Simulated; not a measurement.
The system is MnSe.

```
Se Mn
1.0
     0.00000    2.73429    2.73429
     2.73429    0.00000    2.73429
     2.73429    2.73429    0.00000
Se Mn
1 1
Direct
  0.50000 0.50000 0.50000
  0.00000 0.00000 0.00000
```

The cell is a database's computed one.

```yaml
Program: an electronic-structure code
Task: relaxation of cell and atoms
Functional: LDA
Potentials_or_basis: all-electron LAPW, scalar-relativistic
Basis_error_allowed: 0.001 eV/atom
k_mesh: 8 × 8 × 8
Occupations: fermi-dirac, width 0.05 eV
Spin: collinear spin, ferromagnetic start
Starting_moments: "[0.0, 4.0] μB"
```

At the start: volume 20.44 Å³/atom.

Problem. Where does the relaxation end?

Solution. Over 7 steps the energy falls by 126.8 meV/atom and the volume is 16.59 Å³/atom (-18.8 %); space group Fm-3m (No. 225, to 0.05 Å); moment 3.90 μB per cell.

The path:
| step | energy change (eV) | largest force (eV/Å) | volume (Å³) |
| --- | --- | --- | --- |
| 1 | 0.0000 | 0.0000 | 40.89 |
| 2 | -0.2228 | 0.0000 | 35.20 |
| 3 | -0.2364 | 0.0000 | 31.79 |
| 4 | -0.2533 | 0.0000 | 33.30 |
| 5 | -0.2535 | 0.0000 | 33.15 |
| 6 | -0.2535 | 0.0000 | 33.18 |
| 7 | -0.2535 | 0.0000 | 33.18 |

Final structure:
```xyz
2
Lattice="0.0000 2.5505 2.5505 2.5505 0.0000 2.5505 2.5505 2.5505 0.0000" Properties=species:S:1:pos:R:3 pbc="T T T"
Se    2.5505    2.5505    2.5505
Mn    0.0000    0.0000    0.0000
```

Caveat: the volume moved by over 15 %; a cell with one magnetic atom can't hold antiferromagnetic order, which such compounds often take.

Run time: the LDA cell relaxation behind this (2 atoms in its input) took 50 s of wall time on 2 threads of Arm Neoverse V2, with a peak memory of 0.4 GiB. Command: `dft run input.yaml --threads 2 --pin off --max-ram 6144MiB --backend cpu --events-out ev --progress --plain --runs-dir out`. The host was shared, so the time is rough. The program was a development build.
